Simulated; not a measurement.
MgB2: the effect of functional

Crystal: MgB2.

```
CELL_PARAMETERS angstrom
3.08500 0.00000 0.00000
-1.54250 2.67169 0.00000
0.00000 0.00000 3.52300
ATOMIC_POSITIONS crystal
Mg 0.00000 0.00000 0.00000
B 0.66667 0.33333 0.50000
B 0.33333 0.66667 0.50000
```

Alike in all runs:

| Quantity | Value |
| --- | --- |
| Program | unnamed code |
| Task | band structure |
| Potentials or basis | all-electron LAPW, scalar-relativistic |
| Basis error allowed | 0.002 eV/atom |
| k mesh | 10 × 10 × 8 |
| Occupations | fermi-dirac, width 0.05 eV |
| Spin | no spin polarisation |

Question: One run gave: pressure -2.1 GPa. Which functional did it use?
A. PBEsol
B. r2SCAN
C. LDA

Answer: B.

| functional | cutoff | pressure (GPa) |
| --- | --- | --- |
| PBEsol | 269 eV (chosen from the basis error) | -3.1 |
| LDA | 272 eV (chosen from the basis error) | -7.5 |
| r2SCAN | 269 eV (chosen from the basis error) | -2.1 |

Runs at the PBE level aren't shown here.

Wall times with 3 atoms in the input: PBEsol band structure, 4 s; LDA band structure, 4.3 s; r2SCAN band structure, 4.8 s. They ran on 2 threads of Arm Neoverse V2. Each time covers all that its run computed. The hosts were shared, so the times are rough. The program was a development build.
